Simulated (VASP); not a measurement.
Runs of VASP 6.6.1 on CaNi2. The structure is cubic, space group Fd-3m (No. 227). Conventional cell: a = 7.125 Å, b = 7.125 Å, c = 7.125 Å, α = 90.00°, β = 90.00°, γ = 90.00°. Ni (site symmetry -3m) is surrounded by 6 Ni at 2.52 Å. Ca (site symmetry -43m) has 12 Ni at 2.95 Å and 4 Ca at 3.09 Å as nearest neighbours. The cell is a database's computed one.

| level | gap on the mesh (eV) | pressure (GPa) | moment (μB) | relaxed volume (Å³/atom) |
| --- | --- | --- | --- | --- |
| BLYP+D4 | none | 0.1 | 0.00 | 15.26 |
| BLYP+D3(BJ) | none | 0.0 | 0.00 | (b) |
| r2SCAN+D3(BJ) | none | 0.0 | 0.62 | 14.77 |
| r2SCAN+D4 | none | 0.0 | (a) | 14.95 |

Alike in all rows: task relaxation of cell and atoms; potentials or basis VASP PAW PBE potentials, release 64 (Ni, Ca_sv); spin collinear, ferromagnetic start; cell relaxed; k mesh 7 × 7 × 7; cutoff (eV) 600; smearing fermi-dirac 0.05 eV.

**Question.** Estimate the missing entries.

**Answer.** (a) 0.65; (b) 14.50.

Caveats: the PAW data sets were made with another functional, which shifts forces and pressure a little; pairwise dispersion overbinds metals, which lowers pressure and volume.

A gap of «none» marks a metal or a gap under the smearing width.

Wall-clock times with 6 atoms in the input: BLYP+D4 cell relaxation, 8.9 min; BLYP+D3(BJ) cell relaxation, 14 min; r2SCAN+D4 cell relaxation, 19 min; r2SCAN+D3(BJ) cell relaxation, 21 min. They ran on one MPI rank of Intel Xeon Platinum 8559C (Emerald Rapids). Launch command: `mpirun -np 1 vasp_std > vasp.out`. This isn't a like-for-like benchmark. The hosts were shared with other jobs.
